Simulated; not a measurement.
# TiPd2 under changes of volume

One of the cells (15.687 Å³/atom); the others are scaled copies at fixed shape and fractional positions:

```xyz
3
Lattice="-1.6374 1.6374 4.3882 1.6374 -1.6374 4.3882 1.6374 1.6374 -4.3882" Properties=species:S:1:pos:R:3 pbc="T T T"
Pd    0.0000    0.0000    3.0115
Pd    0.0000    0.0000    5.7650
Ti    0.0000    0.0000    0.0000
```

The cell comes from a database or a generator and needn't be the stable form of this composition.

| Item | Value |
| --- | --- |
| Program | unnamed code |
| Functional | PBE |
| Potentials or basis | built-in PAW |
| Cutoff | 420 eV (not typed: the program's choice for these potentials) |
| k mesh | 11 × 11 × 11 |
| Occupations | fermi-dirac, width 0.05 eV |
| Spin | no spin polarisation |

```csv
volume (Å³/atom),energy over the lowest point (meV/atom),pressure (GPa),largest force (eV/Å)
14.746,?,?,?
15.059,9.39,6.1,0.084
15.373,1.21,2.4,0.024
15.687,0.00,-1.0,0.032
16.001,5.00,-4.0,0.085
16.314,15.51,-6.6,0.135
16.628,30.92,-9.0,0.182
```

**Question.** What does the run at 14.746 Å³/atom give?

**Answer.** Energy over the lowest point 25.42 meV/atom; pressure 10.4 GPa; largest force 0.147 eV/Å.

Worked out: A Birch-Murnaghan fit of order 3 (a polynomial in V^(-2/3)) to the other rows has its minimum at 15.59 Å³/atom with B0 = V·E''(V) = 163 GPa and B' = 4.8 at fixed shape and positions, which overstates the stiffness. It gives 25.38 meV/atom at 14.746 Å³/atom, against the run's 25.42, and -dE/dV = 10.3 GPa, against 10.4.

Energies are extrapolated to zero smearing.

Run times: 7 timed runs behind this (PBE single point; inputs of 3 atoms) took 4.2 to 8.4 s of wall time each (median 4.3 s), on one thread of Intel Xeon at 2.3 GHz. Launch command: `dft run input.yaml --threads 1 --pin off --max-ram 3584MiB --backend cpu --events-out ev --progress --plain --runs-dir out`. The hosts were shared, so the times are rough. The program was a development build.
